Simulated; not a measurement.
Cu3Ge under changes of volume

One of the cells (13.328 Å³/atom); the others are scaled copies at fixed shape and fractional positions:

```
CELL_PARAMETERS angstrom
2.72837 0.00000 0.00000
-1.36419 2.36284 0.00000
0.00000 0.00000 8.26948
ATOMIC_POSITIONS crystal
Ge 0.00000 0.00000 0.00000
Cu 0.66667 0.33333 0.25769
Cu 0.66667 0.33333 0.74231
Cu 0.00000 0.00000 0.50000
```

The cell comes from a database or a generator and needn't be the stable form of this composition.

* Program: an electronic-structure code
* Functional: PBEsol
* Potentials or basis: all-electron LAPW, scalar-relativistic
* Cutoff: 297 eV (chosen from the basis error)
* Basis error allowed: 0.001 eV/atom
* k mesh: 11 × 11 × 4
* Occupations: fermi-dirac, width 0.05 eV
* Spin: no spin polarisation

| volume (Å³/atom) | energy over the lowest point (meV/atom) | pressure (GPa) | largest force (eV/Å) |
| --- | --- | --- | --- |
| 12.528 | 1.29 | 2.2 | 0.032 |
| 12.795 | 0.00 | -0.7 | 0.007 |
| 13.061 | 3.29 | -3.3 | 0.016 |
| 13.328 | 10.65 | -5.6 | 0.036 |
| 13.594 | 21.60 | -7.6 | 0.055 |
| 13.861 | 35.73 | -9.4 | 0.072 |
| 14.127 | ? | ? | ? |

Question: What does the run at 14.127 Å³/atom give?

Answer: Energy over the lowest point 52.65 meV/atom; pressure -10.9 GPa; largest force 0.087 eV/Å.

Worked out: A Birch-Murnaghan fit of order 3 (a polynomial in V^(-2/3)) to the other rows has its minimum at 12.73 Å³/atom with B0 = V·E''(V) = 136 GPa and B' = 4.9 at fixed shape and positions, which overstates the stiffness. It gives 52.62 meV/atom at 14.127 Å³/atom, against the run's 52.65, and -dE/dV = -10.9 GPa, against -10.9.

Energies are extrapolated to zero smearing.

Cost: 7 timed runs behind this (PBEsol single point; inputs of 4 atoms) took 41 to 44 s of wall time each (median 43 s), on 2 threads of Arm Neoverse V2. Launch command: `dft run input.yaml --threads 2 --pin off --max-ram 8192MiB --backend cpu --events-out ev --progress --plain --runs-dir out`. The hosts were shared with other jobs. The program was a development build.
